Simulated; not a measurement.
# Sn (Im-3m): a series of runs

The runs below take Sn through relaxation of cell and atoms, with PBEsol.

Program: an electronic-structure code. These are calculated values, not measurements. Logs are shortened: lines on timing, memory, paths and dates and some standing lists are left out, and cuts for length are marked.

### Step 1. The crystal as given

The structure is cubic, space group Im-3m (No. 229). The conventional cell has a = 3.789 Å, b = 3.789 Å, c = 3.789 Å, α = 90.00°, β = 90.00°, γ = 90.00°. Sn (site symmetry m-3m) has 8 Sn at 3.28 Å as nearest neighbours.

This isn't the form of Sn at room conditions, which is tetragonal (white tin).

### Step 2. Relaxation of cell and atoms, PBEsol

The input, input.yaml:

```yaml
crystal:
  lattice:
    - [-1.8946518192, 1.8946518192, 1.8946518192]
    - [1.8946518192, -1.8946518192, 1.8946518192]
    - [1.8946518192, 1.8946518192, -1.8946518192]
  atoms:
    - { symbol: Sn, position: [0.0, 0.0, 0.0] }
kpoints:
  mp_grid: { grid: [10, 10, 10] }
scf:
  occupations: { method: fermi_dirac, width: 0.05 }
hamiltonian:
  xc: pbesol
  pseudopotentials: { kind: all_electron, lapw: { basis_error: 0.001 } }
output:
  forces: true
  stress: true
relax:
  f_tol: 0.01
  max_steps: 60
  cell: {}
```

Potentials or basis: all-electron LAPW, scalar-relativistic.

Run with:

```bash
$ dft run input.yaml --threads 1 --pin off --max-ram 3072MiB --backend cpu --events-out ev --progress --plain --runs-dir out
```

What it wrote:

```text
Warning: RAYON_NUM_THREADS=1 ignored (pool sized by the plan → 1); use --threads N
The last accepted step is kept in <dir> (removed where the run ends without a failure and the disk answers)
LAPW: plane waves up to 6.976 Å⁻¹, error target 1.0e-3 eV per atom; small_component_spin mean_spin; Sn in spheres of 1.592 Å, 22 of its electrons in bands, Dirac shells [] (how accurate: hamiltonian.pseudopotentials.lapw.basis_error, Limitations)
Engine: dft, x86_64-unknown-linux-gnu
Pseudopotentials: kind: all_electron
Pseudopotential: Sn, LAPW, valence charge 22, lapw/all_electron/scalar/gaussian/Sn, Koelling and Harmon's equation, gaussian nucleus
Functional definition: PBEsol
  exchange = pbesol_x
  correlation = pbesol_c
Crystal: 1 atoms, lattice volume = 27.205 Å³
Basis set: ecut = 185.4120260543236 eV, 141 PW (Γ), exchange–correlation at level 2
Bands: 15, of which v1, the nominal top of the filled ones, is band 11 counted from 1 (10 counted from 0)
Symmetry: 48 space group operations
Space group: Im-3m (ITA 229), of the structure as read, at distance tolerance 3.0e-5 Å
k-points: 47 of 1000
Non-local potential: Sn, projectors of the file, none
Initial density: superposition of atomic densities (chi_scale 0.1, normalization cell)
Initial wavefunctions: plane waves of lowest kinetic energy (no species holds an atomic orbital)
Functional: x = pbesol(κ = 0.804, μ = 0.12345679012345678), c = pbesol(β = 0.046)
iter 1 solved again at ethr=3.04e-5 eV; its pass at ethr=1.00e-1 eV (dr2=6.69e-3 eV) is discarded
SCF iter   1: F=—  HF=-168014.998090 eV  |F-HF|=—  |Δ(HF+E_count)|=         —  Δρ=5.90e-3  dr2=6.75e-3  ethr=3.04e-5  ⟨swp⟩=3.6  Hψ=5113  notcnv=0
preconditioner: auto → Kerker (q_TF=auto, 2.633 Å⁻¹)  [metal: Δε(μ)=0.077 eV  Ē_g=22.888 eV  σ=0.050 eV  W_gap=0.34  n_scr=12 (ndim 8)  ℏωp=26.6 eV  f_vac=0.000  D(μ)=0.88/eV (n_scr^D=12)]
SCF iter   2: F=—  HF=-168014.982619 eV  |F-HF|=—  |Δ(HF+E_count)|=   1.55e-2  Δρ=3.41e-3  dr2=2.56e-3  ethr=3.04e-5  ⟨swp⟩=2.0  Hψ=2029  notcnv=0
SCF iter   3: F=—  HF=-168014.981196 eV  |F-HF|=—  |Δ(HF+E_count)|=   1.42e-3  Δρ=1.85e-3  dr2=9.22e-4  ethr=1.16e-5  ⟨swp⟩=2.0  Hψ=2030  notcnv=0
SCF iter   4: F=—  HF=-168014.981079 eV  |F-HF|=—  |Δ(HF+E_count)|=   1.17e-4  Δρ=8.45e-4  dr2=2.41e-4  ethr=4.19e-6  ⟨swp⟩=2.0  Hψ=2028  notcnv=0
iter 5 solved again at ethr=5.46e-8 eV; its pass at ethr=1.10e-6 eV (dr2=1.20e-5 eV) is discarded
SCF iter   5: F=—  HF=-168014.981154 eV  |F-HF|=—  |Δ(HF+E_count)|=   7.52e-5  Δρ=1.76e-4  dr2=1.20e-5  ethr=5.46e-8  ⟨swp⟩=2.0  Hψ=3445  notcnv=0
SCF iter   6: F=—  HF=-168014.981154 eV  |F-HF|=—  |Δ(HF+E_count)|=   3.52e-7  Δρ=6.33e-5  dr2=1.05e-6  ethr=5.45e-8  ⟨swp⟩=2.0  Hψ=2028  notcnv=0
SCF iter   7: F=-168014.981155 eV  HF=-168014.981155 eV  |F-HF|=5.94e-9  |Δ(HF+E_count)|=   1.47e-7  Δρ=1.05e-5  dr2=2.69e-8  ethr=4.76e-9  ⟨swp⟩=2.0  Hψ=2028  notcnv=0
SCF 1 converged in 7 iterations: F = -168014.981155 eV  dr2 = 2.69e-8
relax step   1: F+E_penalty+E_count = -168014.98115454 eV  Δ(F+E_penalty+E_count) = +0.000e0 eV  max|allowed force component| = 0.000e0 eV/Å  Δτ_max = 0.0000 Å  P = -2.175 GPa  Ω = 27.205 Å³  (7 SCF iters, accepted)
Crystal: 1 atoms, lattice volume = 25.945 Å³
Basis set: ecut = 191.36864026344682 eV, 141 PW (Γ), exchange–correlation at level 2
Initial density: handed on by an earlier stage of this run
Initial wavefunctions: those handed on with the density
iter 1 solved again at ethr=5.46e-8 eV; its pass at ethr=1.00e-1 eV (dr2=1.20e-5 eV) is discarded
SCF iter   1: F=—  HF=-168014.989885 eV  |F-HF|=—  |Δ(HF+E_count)|=         —  Δρ=2.49e-4  dr2=1.34e-5  ethr=5.46e-8  ⟨swp⟩=5.2  Hψ=4519  notcnv=0
preconditioner: auto → Kerker (q_TF=auto, 2.654 Å⁻¹)  [metal: Δε(μ)=0.028 eV  Ē_g=23.400 eV  σ=0.050 eV  W_gap=0.14  n_scr=12 (ndim 8)  ℏωp=27.3 eV  f_vac=0.000  D(μ)=0.82/eV (n_scr^D=12)]
SCF iter   2: F=—  HF=-168014.989881 eV  |F-HF|=—  |Δ(HF+E_count)|=   3.90e-6  Δρ=1.81e-4  dr2=7.78e-6  ethr=5.46e-8  ⟨swp⟩=2.0  Hψ=2026  notcnv=0
SCF iter   3: F=—  HF=-168014.989882 eV  |F-HF|=—  |Δ(HF+E_count)|=   1.27e-6  Δρ=1.01e-4  dr2=2.65e-6  ethr=3.54e-8  ⟨swp⟩=2.0  Hψ=2026  notcnv=0
SCF iter   4: F=—  HF=-168014.989883 eV  |F-HF|=—  |Δ(HF+E_count)|=   4.27e-7  Δρ=3.08e-5  dr2=3.18e-7  ethr=1.21e-8  ⟨swp⟩=2.0  Hψ=2026  notcnv=0
iter 5 solved again at ethr=9.41e-11 eV; its pass at ethr=1.45e-9 eV (dr2=2.07e-8 eV) is discarded
SCF iter   5: F=-168014.989883 eV  HF=-168014.989883 eV  |F-HF|=1.19e-9  |Δ(HF+E_count)|=   1.68e-8  Δρ=7.56e-6  dr2=2.07e-8  ethr=9.41e-11  ⟨swp⟩=2.0  Hψ=3444  notcnv=0
SCF 2 converged in 5 iterations: F = -168014.989883 eV  dr2 = 2.07e-8
relax step   2: F+E_penalty+E_count = -168014.98988262 eV  Δ(F+E_penalty+E_count) = -8.728e-3 eV  max|allowed force component| = 0.000e0 eV/Å  Δτ_max = 0.0000 Å  P = +0.069 GPa  Ω = 25.945 Å³  (5 SCF iters, accepted)
Crystal: 1 atoms, lattice volume = 25.982 Å³
Basis set: ecut = 191.18767561459165 eV, 141 PW (Γ), exchange–correlation at level 2
iter 1 solved again at ethr=8.58e-11 eV; its pass at ethr=1.00e-1 eV (dr2=1.89e-8 eV) is discarded
SCF iter   1: F=—  HF=-168014.989890 eV  |F-HF|=—  |Δ(HF+E_count)|=         —  Δρ=8.87e-6  dr2=1.30e-8  ethr=8.58e-11  ⟨swp⟩=5.8  Hψ=4376  notcnv=0
preconditioner: auto → Kerker (q_TF=auto, 2.654 Å⁻¹)  [metal: Δε(μ)=0.031 eV  Ē_g=23.398 eV  σ=0.050 eV  W_gap=0.15  n_scr=12 (ndim 8)  ℏωp=27.3 eV  f_vac=0.000  D(μ)=0.83/eV (n_scr^D=12)]
SCF iter   2: F=-168014.989890 eV  HF=-168014.989890 eV  |F-HF|=1.46e-9  |Δ(HF+E_count)|=   3.43e-9  Δρ=5.94e-6  dr2=6.41e-9  ethr=5.89e-11  ⟨swp⟩=2.0  Hψ=2026  notcnv=0
SCF 3 converged in 2 iterations: F = -168014.989890 eV  dr2 = 6.41e-9
relax step   3: F+E_penalty+E_count = -168014.98988969 eV  Δ(F+E_penalty+E_count) = -7.067e-6 eV  max|allowed force component| = 0.000e0 eV/Å  Δτ_max = 0.0000 Å  P = -0.007 GPa  Ω = 25.982 Å³  (2 SCF iters, accepted)
iter 1 solved again at ethr=2.97e-11 eV; its pass at ethr=1.00e-1 eV (dr2=6.54e-9 eV) is discarded
SCF iter   1: F=—  HF=-168014.989890 eV  |F-HF|=—  |Δ(HF+E_count)|=         —  Δρ=5.91e-6  dr2=6.32e-9  ethr=2.97e-11  ⟨swp⟩=6.2  Hψ=4467  notcnv=0  reapply=6
SCF iter   2: F=-168014.989890 eV  HF=-168014.989890 eV  |F-HF|=1.54e-9  |Δ(HF+E_count)|=  9.02e-10  Δρ=4.04e-6  dr2=3.15e-9  ethr=2.87e-11  ⟨swp⟩=2.0  Hψ=2026  notcnv=0
SCF 4 converged in 2 iterations: F = -168014.989890 eV  dr2 = 3.15e-9
relax step   4: F+E_penalty+E_count = -168014.98988968 eV  Δ(F+E_penalty+E_count) = +1.368e-8 eV  max|allowed force component| = 0.000e0 eV/Å  Δτ_max = 0.0000 Å  P = -0.007 GPa  Ω = 25.982 Å³  stress off target by 7.08e-3 GPa  SCF on the basis re-selected at this cell (its energy is not comparable with the rows above)  (2 SCF iters)
basis re-selected at this cell: Δ(F+E_penalty+E_count) = +1.368e-8 eV, ΔP = -0.000 GPa vs the last step (what re-selecting the basis moved, after the strain that the cell walked since its last selection, with what the two solves' SCF thresholds leave and, on support functions, any second-order correction that the steps lacked; it is no measure of the basis error at this ecutwfc). This SCF's stress stands 7.08e-3 GPa from its target on what of the cell is left free (relax.cell.stress_tol is 5.00e-2 GPa) and its largest allowed force component is 0.00e0 eV/Å (relax.f_tol is 1.00e-2 eV/Å): within both
SCF converged after 2 iterations
Free energy (F): -168014.989890 eV
Harris-Foulkes:  -168014.989890 eV  (|F-HF|=1.54e-9)
Internal energy: -168014.983325 eV  (E = F + TS)
E sigma→0 (E₀):  -168014.986607 eV
Entropy (-TS):   -0.006565 eV (-6.565 meV/atom)
Fermi energy:    14.429424 eV
--- Per-component energies (eV) ---
  E_band       = -683.804906
  E_kinetic    = 176691.278368
  E_xc         = -4422.381196
  E_electrostatic = -340283.880497  (all electrons and nuclei)
  E_smearing   = -0.006565  (= −TS)
  E_closure    = 0.000000  (closes the sum)
  E_atoms      = -168010.797820  (free atoms, spherical and without spin; not in F)
  Σ components = -168014.989890   (vs F -168014.989890, Δ=0.00e0)
  Basis errors (estimates in eV, not in F): energy 2.7e-4 per atom: plane waves 2.7e-4 (1.4e-4 summed), levels above the bands 2.9e-36, relativity 1.2e-8, radial functions 1.9e-6, core shells 1.1e-9; eigenvalues (radial functions only) 9.4e-6; not estimated: angular momenta, meshes, grids; target (lapw.basis_error) 1.0e-3; muffin-tin radii Sn 1.567 Å
--- Forces (eV/Å), atoms counted from 1 ---
  atom   1  Sn    -0.00000000     0.00000000     0.00000000
  max |Σ_I F_I| component: 3.94e-31 eV/Å
--- Stress (GPa, compression-positive) ---
       -0.007076      -0.000000       0.000000
       -0.000000      -0.007076      -0.000000
        0.000000      -0.000000      -0.007076
  P = ⅓ Tr σ = -0.0071 GPa (-0.071 kbar)
--- Relaxed structure (3 steps of the walk, 3 accepted, 1 SCFs on fresh bases) ---
  F+E_penalty+E_count = -168014.98988968 eV   max|allowed force component| = 0.000e0 eV/Å   (the final SCF, on the basis selected at the relaxed cell)
  cell:  # Å, volume = 25.9816 Å³
    - [-1.8658142875083465, 1.8658142875083465, 1.8658142875083465]
    - [1.8658142875083465, -1.8658142875083465, 1.8658142875083465]
    - [1.8658142875083465, 1.8658142875083465, -1.8658142875083465]
  atoms:
    - { symbol: Sn, position: [0.0, 0.0, 0.0] }
```

It took 4.9 s on 1 thread of Intel Xeon 6975P-C (Granite Rapids), shared host; peak memory 0.29 GiB.

Results:

```
Free energy                            : -168014.9899 eV
Relaxed volume                         : 25.98 Å³/atom
Relaxed cell                           : a = 3.232 Å, b = 3.232 Å, c = 3.232 Å, α = 109.47°, β = 109.47°, γ = 109.47°
Space group after relaxing (to 0.05 Å) : Im-3m (No. 229)
Energy gained by relaxing              : 8.7 meV/atom
Ionic steps                            : 4
Pressure after relaxing                : 0.0 GPa
```

Step by step:
```tsv
step	energy change (eV)	largest force (eV/Å)	volume (Å³)
1	0.0000	0.0000	27.20
2	-0.0087	0.0000	25.94
3	-0.0087	0.0000	25.98
4	-0.0087	0.0000	25.98
```

Final structure:
```
CELL_PARAMETERS angstrom
-1.86581 1.86581 1.86581
1.86581 -1.86581 1.86581
1.86581 1.86581 -1.86581
ATOMIC_POSITIONS crystal
Sn 0.00000 0.00000 0.00000
```

### Step 3. Relaxation of cell and atoms, PBEsol, target pressure 5 GPa, at which the enthalpy is minimised

Edit input.yaml of step 2 so:

```diff
@@ -20,2 +20,2 @@
   max_steps: 60
-  cell: {}
+  cell: { p_target: 5 }
```

Potentials or basis: all-electron LAPW, scalar-relativistic.

Run with:

```bash
$ dft run input.yaml --threads 1 --pin off --max-ram 3072MiB --backend cpu --events-out ev --progress --plain --runs-dir out
```

Run time: 5.6 s. Hardware: 1 thread of Intel Xeon 6975P-C (Granite Rapids), shared host; peak memory 0.3 GiB.

It converged, with:

| Quantity | Value |
| --- | --- |
| Free energy | -168014.9629 eV |
| Relaxed volume | 24.08 Å³/atom |
| Relaxed cell | a = 3.151 Å, b = 3.151 Å, c = 3.151 Å, α = 109.47°, β = 109.47°, γ = 109.47° |
| Space group after relaxing (to 0.05 Å) | Im-3m (No. 229) |
| Energy change on relaxing (the enthalpy is what falls) | +18.3 meV/atom |
| Ionic steps | 5 |
| Pressure after relaxing | 5.0 GPa |

The path:
```tsv
step	energy change (eV)	largest force (eV/Å)	volume (Å³)
1	0.0000	0.0000	27.20
2	0.0438	0.0000	23.42
3	0.0133	0.0000	24.26
4	0.0183	0.0000	24.08
5	0.0183	0.0000	24.08
```

Final structure:
```yaml
crystal:
  lattice:
    - [-1.81925, 1.81925, 1.81925]
    - [1.81925, -1.81925, 1.81925]
    - [1.81925, 1.81925, -1.81925]
  atoms:
    - { symbol: Sn, position: [0.00000, 0.00000, 0.00000] }
```

### Step 4. Relaxation of cell and atoms, PBEsol, target pressure 10 GPa, at which the enthalpy is minimised

Edit input.yaml of step 3 so:

```diff
@@ -20,2 +20,2 @@
   max_steps: 60
-  cell: { p_target: 5 }
+  cell: { p_target: 10 }
```

Run with:

```bash
$ dft run input.yaml --threads 1 --pin off --max-ram 3072MiB --backend cpu --events-out ev --progress --plain --runs-dir out
```

Run time: 8 s. Hardware: 1 thread of Intel Xeon 6975P-C (Granite Rapids), shared host; peak memory 0.27 GiB.

The run converged. Its results:

| Item | Value |
| --- | --- |
| Free energy | -168014.9037 eV |
| Relaxed volume | 22.79 Å³/atom |
| Relaxed cell | a = 3.094 Å, b = 3.094 Å, c = 3.094 Å, α = 109.47°, β = 109.47°, γ = 109.47° |
| Space group after relaxing (to 0.05 Å) | Im-3m (No. 229) |
| Energy change on relaxing (the enthalpy is what falls) | +77.4 meV/atom |
| Ionic steps | 6 |
| Pressure after relaxing | 10.0 GPa |

Step by step:
```csv
step,energy change (eV),largest force (eV/Å),volume (Å³)
1,0.0000,0.0000,27.20
2,0.0438,0.0000,23.42
3,0.0934,0.0000,22.55
4,0.0767,0.0000,22.81
5,0.0774,0.0000,22.79
6,0.0774,0.0000,22.79
```

Final structure:
```
Sn
1.0
    -1.78618    1.78618    1.78618
     1.78618   -1.78618    1.78618
     1.78618    1.78618   -1.78618
Sn
1
Direct
  0.00000 0.00000 0.00000
```

Caveat: the volume moved by over 15 %.

### Step 5. Relaxation of cell and atoms, PBEsol, target pressure 20 GPa, at which the enthalpy is minimised

Edit input.yaml of step 4 so:

```diff
@@ -20,2 +20,2 @@
   max_steps: 60
-  cell: { p_target: 10 }
+  cell: { p_target: 20 }
```

Run with:

```bash
$ dft run input.yaml --threads 1 --pin off --max-ram 3072MiB --backend cpu --events-out ev --progress --plain --runs-dir out
```

Run time: 7.4 s. Hardware: 1 thread of Intel Xeon 6975P-C (Granite Rapids), shared host; peak memory 0.3 GiB.

The run converged. Its results:

```
Free energy                                            : -168014.7430 eV
Relaxed volume                                         : 21.04 Å³/atom
Relaxed cell                                           : a = 3.012 Å, b = 3.012 Å, c = 3.012 Å, α = 109.47°, β = 109.47°, γ = 109.47°
Space group after relaxing (to 0.05 Å)                 : Im-3m (No. 229)
Energy change on relaxing (the enthalpy is what falls) : +238.1 meV/atom
Ionic steps                                            : 6
Pressure after relaxing                                : 20.0 GPa
```

The path:
```
step  energy change (eV)  largest force (eV/Å)  volume (Å³)
   1              0.0000                0.0000        27.20
   2              0.0426                0.0000        23.44
   3              0.3890                0.0000        20.02
   4              0.2165                0.0000        21.22
   5              0.2381                0.0000        21.04
   6              0.2381                0.0000        21.04
```

Final structure:
```
Sn
1.0
    -1.73903    1.73903    1.73903
     1.73903   -1.73903    1.73903
     1.73903    1.73903   -1.73903
Sn
1
Cartesian
  0.0000 0.0000 0.0000
```

Caveat: the volume moved by over 15 %.

### Step 6. Overview

```tsv
cell	pressure (GPa)
relaxed	0.0
relaxed to 5 GPa	5.0
relaxed to 10 GPa	10.0
relaxed to 20 GPa	20.0
```

Alike in all rows: task relaxation of cell and atoms; level PBEsol; potentials or basis all-electron LAPW, scalar-relativistic; no spin polarisation; k mesh 10 × 10 × 10; smearing fermi-dirac 0.05 eV; basis error allowed 0.001 eV/atom.

Caveats: the volume moved by over 15 % (some runs).

Compare energies only between runs with the same functional and basis.
